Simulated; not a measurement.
# MoS2: a line through a two-coordinate scan

Aim: follow the energy of MoS2 (P-6m2, No. 187; 3 atoms in the cell) along one coordinate, volume per atom, with the other held at c/a of the conventional cell = 2.000.

Computed with an electronic-structure code (DFT PBE+D3(BJ), scalar-relativistic, plane waves, PAW, unless a step's input says otherwise).

18 further runs of the same task are left out: 1 that didn't finish, 17 set aside as unsound or not needed.

## 1. The starting structure

It takes space group P-6m2 (No. 187, hexagonal). Conventional cell: a = 3.149 Å, b = 3.149 Å, c = 6.645 Å, α = 90.00°, β = 90.00°, γ = 120.00°. Around Mo (site symmetry -6m2) lie 6 S at 2.40 Å. Around S (site symmetry 3m) lie 3 Mo at 2.40 Å.

Coordinates:

```xyz
3
Lattice="3.1494 0.0000 0.0000 -1.5747 2.7275 0.0000 0.0000 0.0000 6.6448" Properties=species:S:1:pos:R:3 pbc="T T T"
Mo    0.0000    0.0000    0.0000
S     0.0000    1.8183    1.5668
S     0.0000    1.8183    5.0780
```

It goes back to an entry of the Materials Project, which need not be the stable form.

It is the result of an earlier relaxation at this level (volume 19.03 Å³/atom; gap on the mesh: 1.20 eV).

## 2. The scan

The energy is mapped over volume and the cell's shape.

- volume per atom: 7 values from 16.74 to 21.31 Å³
- c/a of the conventional cell: 7 values from 1.947 to 2.286

Nothing else is relaxed (fractional coordinates fixed). Energies count from the relaxed crystal. Points are written as (first, second).

## 3. Grid point (16.74 Å³, 2.000)

input.yaml

```yaml
crystal:
  lattice:
    - [3.0723071733, 0.0, 0.0]
    - [-1.5361535867, 2.6606960603, 0.0]
    - [0.0, 0.0, 6.1446143466]
  atoms:
    - { symbol: Mo, position: [0.0, 0.0, 0.0] }
    - { symbol: S, position: [0.3333333333, 0.6666666667, 0.2357940733] }
    - { symbol: S, position: [0.3333333333, 0.6666666667, 0.7642059267] }
basis:
  ecutwfc: 420
kpoints:
  mp_grid: { grid: [12, 12, 6] }
hamiltonian:
  xc: pbe
  dispersion: d3bj
scf:
  occupations: { method: gaussian, width: 0.05 }
output:
  forces: true
  stress: true
  eigenvalues: true
```

The run is started by

```sh
dft run input.yaml --threads 1 --pin off --max-ram 2048MiB --backend cpu --events-out ev --progress --plain --runs-dir out
```

What it wrote (excerpt; [...] marks lines left out):

```text
Warning: RAYON_NUM_THREADS=1 ignored (pool sized by the plan → 1); use --threads N
[...]
Pseudopotentials: kind: paw
Pseudopotential: Mo, paw, valence charge 14, recommended cutoff 420 eV (normal), Mo.paw
Pseudopotential: S, paw, valence charge 6, recommended cutoff 420 eV (normal), S.paw
Functional definition: PBE
[...]
Crystal: 3 atoms, lattice volume = 50.229 Å³
Basis set: ecut = 420 eV, 1017 PW (Γ), exchange–correlation on 48×48×90 points (8 copies of the dense FFT grid, shifted against one another)
Bands: 17, of which v1, the nominal top of the filled ones, is band 13 counted from 1 (12 counted from 0)
Symmetry: 12 space group operations
Space group: P-6m2 (ITA 187), of the structure as read, at distance tolerance 3.7e-5 Å
k-points: 76 of 864 (time reversal used)
[...]
SCF iter   1: F=—  HF=-6763.404291 eV  |F-HF|=—  |Δ(HF+E_count)|=         —  Δρ=6.58e-3  dr2=6.60e-3  ethr=1.77e-3  ⟨swp⟩=6.1  Hψ=7472  notcnv=0
[...]
SCF iter   7: F=-6763.408341 eV  HF=-6763.408341 eV  |F-HF|=4.65e-9  |Δ(HF+E_count)|=   1.08e-7  Δρ=5.80e-6  dr2=1.23e-8  ethr=3.85e-10  ⟨swp⟩=7.3  Hψ=6441  notcnv=0
[...]
SCF converged after 7 iterations
Free energy (F): -6763.408341 eV
[...]
E sigma→0 (E₀):  -6763.408341 eV
Fermi energy:    12.601917 eV
[...]
--- Forces (eV/Å), atoms counted from 1 ---
  atom   1  Mo    -0.00000000     0.00000000     0.00000000
  atom   2  S     -0.00000000    -0.00000000     3.21463279
  atom   3  S     -0.00000000    -0.00000000    -3.21463279
[...]
--- Stress (GPa, compression-positive) ---
       20.201872      -0.000000       0.000000
       -0.000000      20.201872      -0.000000
        0.000000      -0.000000      33.653767
  P = ⅓ Tr σ = 24.6858 GPa (246.858 kbar)
--- Band table (eV; the first three rows and the last of 76) ---
  k-point 0: bands = ["-49.4435", "-23.7309", "-23.3942", "-23.3942", "-3.7558", "-1.6413", "4.4114", "7.8911", "7.8911", "9.3179", "9.3179", "10.7302", "10.8188", "14.4044", "14.4044", "14.8546", "14.8546"]
[...]
```

Wall time 5.2 s (1 thread of AMD EPYC 7R43 (Zen 3), shared host); peak memory 0.42 GiB.

On the map this point reads 182 meV/atom.

## 4. Point (17.50 Å³, 2.000)

input.yaml: that of step 3 with these lines changed.

```diff
@@ -2,5 +2,5 @@
   lattice:
-    - [3.0723071733, 0.0, 0.0]
-    - [-1.5361535867, 2.6606960603, 0.0]
-    - [0.0, 0.0, 6.1446143466]
+    - [3.1181665666, 0.0, 0.0]
+    - [-1.5590832833, 2.7004114599, 0.0]
+    - [0.0, 0.0, 6.2363331332]
   atoms:
@@ -22 +22,5 @@
   eigenvalues: true
+  write_density: true
+  write_potential: true
+  elf: true
+  volumetric_format: npy
```

The run is started by

```sh
dft run input.yaml --threads 1 --pin off --max-ram 2048MiB --backend cpu --events-out ev --progress --plain --runs-dir out
```

What it wrote (excerpt; [...] marks lines left out):

```text
Warning: RAYON_NUM_THREADS=1 ignored (pool sized by the plan → 1); use --threads N
[...]
[... 4 set-up lines as earlier in the session ...]
[...]
Crystal: 3 atoms, lattice volume = 52.512 Å³
Basis set: ecut = 420 eV, 1017 PW (Γ), exchange–correlation on 48×48×90 points (8 copies of the dense FFT grid, shifted against one another)
Bands: 17, of which v1, the nominal top of the filled ones, is band 13 counted from 1 (12 counted from 0)
[... 2 set-up lines as earlier in the session ...]
k-points: 76 of 864 (time reversal used)
[...]
SCF iter   1: F=—  HF=-6763.682827 eV  |F-HF|=—  |Δ(HF+E_count)|=         —  Δρ=6.04e-3  dr2=6.27e-3  ethr=1.77e-3  ⟨swp⟩=6.0  Hψ=7304  notcnv=0
[...]
SCF iter   7: F=-6763.687901 eV  HF=-6763.687901 eV  |F-HF|=2.22e-8  |Δ(HF+E_count)|=   1.49e-7  Δρ=6.84e-6  dr2=2.19e-8  ethr=3.85e-10  ⟨swp⟩=11.4  Hψ=10106  notcnv=0
[...]
SCF converged after 7 iterations
Free energy (F): -6763.687901 eV
[...]
E sigma→0 (E₀):  -6763.687901 eV
Fermi energy:    11.808466 eV
[...]
--- Forces (eV/Å), atoms counted from 1 ---
  atom   1  Mo     0.00000000     0.00000000     0.00000000
  atom   2  S     -0.00000000     0.00000000     2.22371561
  atom   3  S     -0.00000000     0.00000000    -2.22371561
[...]
--- Stress (GPa, compression-positive) ---
       10.963612       0.000000       0.000000
       -0.000000      10.963612       0.000000
        0.000000       0.000000      22.785619
  P = ⅓ Tr σ = 14.9043 GPa (149.043 kbar)
--- Band table (eV; the first three rows and the last of 76) ---
  k-point 0: bands = ["-50.2151", "-24.4442", "-24.1725", "-24.1725", "-4.2033", "-2.2522", "3.9830", "7.3395", "7.3395", "8.6785", "8.6785", "9.9875", "10.1874", "13.5543", "13.5543", "13.9317", "13.9317"]
[...]
```

Wall time 7.5 s (1 thread of AMD EPYC 7R43 (Zen 3), shared host); peak memory 0.42 GiB.

Density in a lattice plane of the grid's cell (edges 3.12 and 6.24 Å, at 0.667 of the third edge), which holds S.

Ten even steps from ' ' (0.02 e/Å³) to '@' (1.16 e/Å³):
```
==--------------==++**++
--==++******++==--------
--**@@@@@@@@@@**==::::::
==##@@##==**@@##==::..::
--##@@++..++@@##--......
::++%%@@@@@@%%++::..  ..
..--++%%@@%%++--..      
  ..::--==--::..        
      ......            
                        
      ......            
  ..::--==--::..        
..--++%%@@%%++--..      
::++%%@@@@@@%%++::..  ..
--##@@++..++@@##--......
==##@@##==**@@##==::..::
--**@@@@@@@@@@**==::::::
--==++******++==--------
==--------------==++**++
++--::::::::::--==##@@##
```
Columns run along the first of these edges and rows up along the second, over one cell in 12 and 20 even steps from the bottom left corner. Atoms in the plane (fractional): S at (0.33, 0.24), S at (0.33, 0.76).

ELF in the same plane.

Ten even steps from '0' (0.01) to '9' (0.94):
```
223444322232
257777753111
588757885212
787203787323
786101787313
788767887213
689999986102
479999974001
124555421000
000000000000
124555421000
479999974001
689999986102
788767887213
786101787313
787203787323
588757885212
257777753111
223444322232
211122112344
```
Columns run along the first of these edges and rows up along the second, over one cell in 12 and 20 even steps from the bottom left corner. Atoms in the plane (fractional): S at (0.33, 0.24), S at (0.33, 0.76).

Both are smooth fields of the valence electrons: close to the nuclei they are not physical.

Maxima of ELF outside the ion cores: 0.95 in the shell around S, 0.9 Å from S; 0.86 beside S, off the lines to its neighbours, 0.8 Å from S.

That is 89 meV/atom from the zero.

## 5. Grid point (18.27 Å³, 2.000)

input.yaml: that of step 4 with these lines changed.

```diff
@@ -2,5 +2,5 @@
   lattice:
-    - [3.1181665666, 0.0, 0.0]
-    - [-1.5590832833, 2.7004114599, 0.0]
-    - [0.0, 0.0, 6.2363331332]
+    - [3.1627153129, 0.0, 0.0]
+    - [-1.5813576565, 2.7389918059, 0.0]
+    - [0.0, 0.0, 6.3254306258]
   atoms:
@@ -22,5 +22 @@
   eigenvalues: true
-  write_density: true
-  write_potential: true
-  elf: true
-  volumetric_format: npy
```

The run is started by

```sh
dft run input.yaml --threads 1 --pin off --max-ram 2048MiB --backend cpu --events-out ev --progress --plain --runs-dir out
```

What it wrote (excerpt; [...] marks lines left out):

```text
[...]
SCF converged after 7 iterations
Free energy (F): -6763.842108 eV
[...]
E sigma→0 (E₀):  -6763.842108 eV
Fermi energy:    11.075638 eV
[...]
--- Forces (eV/Å), atoms counted from 1 ---
  atom   1  Mo     0.00000000     0.00000000    -0.00000000
  atom   2  S     -0.00000000     0.00000000     1.37441054
  atom   3  S      0.00000000     0.00000000    -1.37441054
[...]
--- Stress (GPa, compression-positive) ---
        3.557673       0.000000      -0.000000
        0.000000       3.557673       0.000000
       -0.000000       0.000000      13.950127
  P = ⅓ Tr σ = 7.0218 GPa (70.218 kbar)
--- Band table (eV; the first three rows and the last of 76) ---
  k-point 0: bands = ["-50.9322", "-25.1118", "-24.8936", "-24.8936", "-4.6120", "-2.8090", "3.5869", "6.8288", "6.8288", "8.0879", "8.0879", "9.3050", "9.5986", "12.7662", "12.7662", "13.0810", "13.0810"]
[...]
```

It took 5.9 s on 1 thread of AMD EPYC 7R43 (Zen 3), shared host; peak memory 0.43 GiB.

That is 37 meV/atom from the zero.

## 6. Point (19.79 Å³, 2.000)

input.yaml: that of step 5 with these lines changed.

```diff
@@ -2,5 +2,5 @@
   lattice:
-    - [3.1627153129, 0.0, 0.0]
-    - [-1.5813576565, 2.7389918059, 0.0]
-    - [0.0, 0.0, 6.3254306258]
+    - [3.2482853719, 0.0, 0.0]
+    - [-1.624142686, 2.8130976508, 0.0]
+    - [0.0, 0.0, 6.4965707437]
   atoms:
```

The run is started by

```sh
dft run input.yaml --threads 1 --pin off --max-ram 2048MiB --backend cpu --events-out ev --progress --plain --runs-dir out
```

What it wrote (excerpt; [...] marks lines left out):

```text
[...]
SCF converged after 7 iterations
Free energy (F): -6763.866791 eV
[...]
E sigma→0 (E₀):  -6763.866791 eV
Fermi energy:    9.765206 eV
[...]
--- Forces (eV/Å), atoms counted from 1 ---
  atom   1  Mo     0.00000000    -0.00000000    -0.00000000
  atom   2  S      0.00000000    -0.00000000     0.01684878
  atom   3  S     -0.00000000    -0.00000000    -0.01684878
[...]
--- Stress (GPa, compression-positive) ---
       -7.145533       0.000000      -0.000000
        0.000000      -7.145533       0.000000
       -0.000000       0.000000       0.885883
  P = ⅓ Tr σ = -4.4684 GPa (-44.684 kbar)
--- Band table (eV; the first three rows and the last of 76) ---
  k-point 0: bands = ["-52.2235", "-26.3247", "-26.1874", "-26.1874", "-5.3345", "-3.7890", "2.8771", "5.9118", "5.9118", "7.0317", "7.0317", "8.0924", "8.5312", "11.3503", "11.3503", "11.5642", "11.5642"]
[...]
```

Wall time 9.6 s (1 thread of AMD EPYC 7R43 (Zen 3), shared host); peak memory 0.43 GiB.

Energy on the map's scale: 29 meV/atom.

## 7. The run at (20.55 Å³, 2.000)

input.yaml: that of step 6 with these lines changed.

```diff
@@ -2,5 +2,5 @@
   lattice:
-    - [3.2482853719, 0.0, 0.0]
-    - [-1.624142686, 2.8130976508, 0.0]
-    - [0.0, 0.0, 6.4965707437]
+    - [3.2894031691, 0.0, 0.0]
+    - [-1.6447015846, 2.8487067077, 0.0]
+    - [0.0, 0.0, 6.5788063383]
   atoms:
```

The run is started by

```sh
dft run input.yaml --threads 1 --pin off --max-ram 2048MiB --backend cpu --events-out ev --progress --plain --runs-dir out
```

What it wrote (excerpt; [...] marks lines left out):

```text
[...]
SCF converged after 7 iterations
Free energy (F): -6763.772647 eV
[...]
E sigma→0 (E₀):  -6763.772647 eV
Fermi energy:    9.177790 eV
[...]
--- Forces (eV/Å), atoms counted from 1 ---
  atom   1  Mo     0.00000000     0.00000000     0.00000000
  atom   2  S      0.00000000    -0.00000000    -0.52347888
  atom   3  S     -0.00000000    -0.00000000     0.52347888
[...]
--- Stress (GPa, compression-positive) ---
      -10.948191      -0.000000      -0.000000
       -0.000000     -10.948191      -0.000000
       -0.000000      -0.000000      -3.890866
  P = ⅓ Tr σ = -8.5957 GPa (-85.957 kbar)
--- Band table (eV; the first three rows and the last of 76) ---
  k-point 0: bands = ["-52.8052", "-26.8756", "-26.7688", "-26.7688", "-5.6560", "-4.2224", "2.5582", "5.4993", "5.4993", "6.5583", "6.5583", "7.5522", "8.0463", "10.7129", "10.7129", "10.8862", "10.8862"]
[...]
```

It took 5.5 s on 1 thread of AMD EPYC 7R43 (Zen 3), shared host; peak memory 0.43 GiB.

On the map this point reads 60 meV/atom.

## 8. Grid point (21.31 Å³, 2.000)

input.yaml: that of step 7 with these lines changed.

```diff
@@ -2,5 +2,5 @@
   lattice:
-    - [3.2894031691, 0.0, 0.0]
-    - [-1.6447015846, 2.8487067077, 0.0]
-    - [0.0, 0.0, 6.5788063383]
+    - [3.329517938, 0.0, 0.0]
+    - [-1.664758969, 2.8834471166, 0.0]
+    - [0.0, 0.0, 6.659035876]
   atoms:
```

The run is started by

```sh
dft run input.yaml --threads 1 --pin off --max-ram 2048MiB --backend cpu --events-out ev --progress --plain --runs-dir out
```

What it wrote (excerpt; [...] marks lines left out):

```text
Warning: RAYON_NUM_THREADS=1 ignored (pool sized by the plan → 1); use --threads N
[...]
[... 4 set-up lines as earlier in the session ...]
[...]
Crystal: 3 atoms, lattice volume = 63.930 Å³
Basis set: ecut = 420 eV, 1271 PW (Γ), exchange–correlation on 48×48×90 points (8 copies of the dense FFT grid, shifted against one another)
Bands: 17, of which v1, the nominal top of the filled ones, is band 13 counted from 1 (12 counted from 0)
[... 1 set-up line as earlier in the session ...]
Space group: P-6m2 (ITA 187), of the structure as read, at distance tolerance 4.0e-5 Å
k-points: 76 of 864 (time reversal used)
[...]
SCF iter   1: F=—  HF=-6763.618684 eV  |F-HF|=—  |Δ(HF+E_count)|=         —  Δρ=4.60e-3  dr2=3.99e-3  ethr=1.77e-3  ⟨swp⟩=6.0  Hψ=7030  notcnv=0
[...]
SCF iter   7: F=-6763.625676 eV  HF=-6763.625676 eV  |F-HF|=2.97e-8  |Δ(HF+E_count)|=   4.12e-7  Δρ=5.68e-6  dr2=7.57e-9  ethr=3.85e-10  ⟨swp⟩=7.0  Hψ=6235  notcnv=0
[...]
SCF converged after 7 iterations
Free energy (F): -6763.625676 eV
[...]
E sigma→0 (E₀):  -6763.625676 eV
Fermi energy:    8.629443 eV
[...]
--- Forces (eV/Å), atoms counted from 1 ---
  atom   1  Mo     0.00000000    -0.00000000     0.00000000
  atom   2  S     -0.00000000    -0.00000000    -0.98925625
  atom   3  S     -0.00000000    -0.00000000     0.98925625
[...]
--- Stress (GPa, compression-positive) ---
      -13.975683       0.000000       0.000000
        0.000000     -13.975683       0.000000
        0.000000       0.000000      -7.779762
  P = ⅓ Tr σ = -11.9104 GPa (-119.104 kbar)
--- Band table (eV; the first three rows and the last of 76) ---
  k-point 0: bands = ["-53.3495", "-27.3934", "-27.3121", "-27.3121", "-5.9554", "-4.6244", "2.2599", "5.1132", "5.1132", "6.1163", "6.1163", "7.0498", "7.5897", "10.1164", "10.1164", "10.2544", "10.2544"]
[...]
```

Wall time 9.9 s (1 thread of AMD EPYC 7R43 (Zen 3), shared host); peak memory 0.4 GiB.

Energy on the map's scale: 109 meV/atom.

## 9. The line in numbers

```
volume per atom (Å³)  step  energy (meV/atom)  slope (meV/atom per Å³)  pressure (GPa)  band gap on the k-mesh (eV)  largest force on an atom (eV/Å)
               16.74     3                182                     −154            24.7                        0.569                             3.21
               17.50     4                 89                      −93            14.9                        0.585                             2.22
               18.27     5                 37                      −44             7.0                        0.595                             1.37
               19.03     –                 19                       −4             0.7                        0.601                             0.65
               19.79     6                 29                       28            −4.5                        0.604                             0.02
               20.55     7                 60                       54            −8.6                        0.603                             0.52
               21.31     8                109                       74           −11.9                        0.600                             0.99
```

Energies count from the relaxed crystal. Rows without a step come from runs not printed here or follow by symmetry. Slopes come from the forces (and the stress, where the cell changes), not from differences of energies.

**Reading.** The lowest point of the line is at 19.03 Å³, 19 meV/atom from the zero. A fit to energies and slopes at the lowest point and its two neighbours puts the minimum at 19.114 Å³, with a curvature of about 46 meV/atom per (Å³)². V·d²E/dV² there is about 140 GPa, a bulk modulus under this line's constraint. The well is lopsided: two grid steps out, the energy rises by 69 meV/atom towards smaller values and 41 meV/atom towards larger ones. The highest point computed, at 16.74 Å³, lies 162 meV/atom above the lowest. This is one cut through a surface in two coordinates; the map's lowest point lies off it.

These are semilocal Kohn-Sham gaps, which aren't the measured quantity. Such gaps usually fall short of the measured ones.
